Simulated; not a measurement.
**Au2S: strain energy, fitted**

Au2S, Pn-3m, a = 5.237 Å. The structure is a COD entry; whether it is the stable form wasn't checked. The program: PBEsol, PAW, 420 eV, Γ-centred 6×6×6 mesh on 6 atoms, Gaussian smearing 0.02 eV; no spin polarisation. Series: uniaxial strain along a, with b, c and atoms relaxed; x is the strain in per cent. y is the free energy over the unstrained cell, V0 = 23.936 Å³/atom.

| x (%) | y (meV/atom) |
| --- | --- |
| -3.0 | ? |
| -2.0 | 0.27 |
| -1.0 | 0.07 |
| 0.0 | 0.00 |
| 1.0 | 0.06 |
| 2.0 | 0.25 |
| 3.0 | 0.53 |

Fit y = c2 x² + c3 x³ to the other rows, turn c2 into a modulus, and predict the missing energy.

Least squares on the rows shown. y = 0.06442 x² − 0.001763 x³. In eV per unit strain² c2 is 0.6442; this is Young's modulus along the axis (E = ½ Y V0 ε²): 2 × 0.6442 × 160.2 / (23.936) = 8.6 GPa. Energies this small carry numerical noise of a few hundredths of a meV. At x = -3.0 the fit asked for gives 0.63 meV/atom. The run gave 0.61 meV/atom, so the fit is 0.02 meV/atom too high, a small miss on the scale of the series.

Spin–orbit coupling is left out, which can shift energies with elements as heavy as these.

Run times: 14 of the runs behind this (inputs of 6 atoms) took 6.2 to 58 s of wall time each (median 38 s), on one thread of Arm Neoverse V2. Among them: PBEsol single point, 6.2 s; PBEsol cell relaxation (6 runs), 51 to 58 s each. Each time covers all that its run computed. The hosts were shared, so the times are rough. The program was a development build.
